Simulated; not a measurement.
The cell is KH (started from an entry of an open crystallographic database) with hydrogen sites as listed; cell and atoms were relaxed with r2SCAN. It is cubic, Fm-3m (No. 225); a = 5.658 Å in the conventional setting, 22.64 Å³ an atom. K is surrounded by 6 H at 2.83 Å; H is surrounded by 6 K at 2.83 Å.

```
CELL_PARAMETERS angstrom
0.00000 2.82906 2.82906
2.82906 0.00000 2.82906
2.82906 2.82906 0.00000
ATOMIC_POSITIONS crystal
K 0.00000 0.00000 0.00000
H 0.50000 0.50000 0.50000
```

3 runs of the program on this cell differ in the functional (and in the settings that go with it). Levels are in eV from each run's valence top; v1 is the last filled band, c1 the first empty one.

Run A, mean stress 0.0 GPa (compression positive):
```tsv
point	v2	v1	c1	c2
Γ	-12.74	-1.90	8.36	8.36
X	-12.85	-0.43	5.83	5.93
U	-12.82	-0.19	5.51	5.81
```

Run B, mean stress -1.4 GPa (compression positive):
```tsv
point	v2	v1	c1	c2
Γ	-12.30	-2.08	7.44	7.44
X	-12.42	-0.47	5.07	5.10
U	-12.39	-0.20	4.70	5.04
```

Run C, mean stress +0.1 GPa (compression positive):
```tsv
point	v2	v1	c1	c2
Γ	-13.30	-2.11	9.99	9.99
X	-13.41	-0.45	7.20	7.46
U	-13.39	-0.19	6.96	7.22
```

Task: Match the runs to LDA, r2SCAN, PBE0.

Result: A is r2SCAN, B is LDA, C is PBE0. In order of the gap: LDA 3.07, r2SCAN 3.88, PBE0 5.23 eV.

Spin-unpolarised throughout; all numbers are computed.

The stress of a hybrid is loosely converged in these runs.

The meshes of the hybrids are coarse, so their gaps aren't converged to the digits shown.

Wall times with 2 atoms in the input: LDA single point, 1.2 s; PBE band structure, 5 s; PBE relaxation, 5.2 s; r2SCAN single point, 11 s; r2SCAN relaxation, 23 s; PBE0 single point, 2.5 min. They ran on 2 threads (processor not recorded). Launch command: `dft run input.yaml --threads 2 --pin off --max-ram 2211MiB --backend cpu --events-out ev --progress --plain --runs-dir out`. The times give a sense of scale, and aren't a controlled comparison. The program was a development build.
